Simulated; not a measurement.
**HfPd: band structure with BLYP**

Crystal: HfPd.

```
Hf Pd
1.0
     3.30558    0.00000    0.00000
     0.00000    3.30558    0.00000
     0.00000    0.00000    3.30558
Hf Pd
1 1
Cartesian
  0.0000 0.0000 0.0000
  1.6528 1.6528 1.6528
```

The cell comes from a database or a generator and needn't be the stable form of this composition.

```
Program                             : unnamed code
Task                                : band structure
Functional                          : BLYP
Potentials or basis                 : built-in PAW
Cutoff                              : 420 eV (not typed: the program's choice for these potentials)
k mesh                              : 8 × 8 × 8
Occupations                         : fermi-dirac, width 0.05 eV
Spin                                : no spin polarisation
Path                                : [["G", "X", "M", "G", "R", "X"], ["M", "R"]]
Points for each segment of the path : 14
```

* Pressure: 9.9 GPa
* Band gap on the k mesh: none (metal or under the smearing width)

Levels at the corners of the path, in eV from the Fermi level:
```tsv
point	band 19	band 20	band 21	band 22	band 23	band 24	band 25	band 26
Γ	-3.23	-3.23	-3.23	0.78	0.78	4.37	4.37	4.37
X	-3.36	-3.36	-2.85	-0.91	-0.86	1.07	1.07	3.57
M	-4.12	-2.21	-1.11	0.75	0.75	1.37	3.86	3.86
Γ	-3.23	-3.23	-3.23	0.78	0.78	4.37	4.37	4.37
R	-2.17	-2.17	-2.03	-2.03	-2.03	4.79	5.30	5.30
X	-3.36	-3.36	-2.85	-0.91	-0.86	1.07	1.07	3.57
M	-4.12	-2.21	-1.11	0.75	0.75	1.37	3.86	3.86
R	-2.17	-2.17	-2.03	-2.03	-2.03	4.79	5.30	5.30
```

Run time: 0.98 s on 2 threads of AMD EPYC 9R45 96-Core Processor (Zen 5), with other jobs on the host, peak memory 0.4 GiB.

Caveat: spin-orbit coupling is left out, which moves the levels of the heavy elements; the PAW data sets come from PBE, with cores solved anew for the run's functional, which leaves a small shift of forces and pressure.
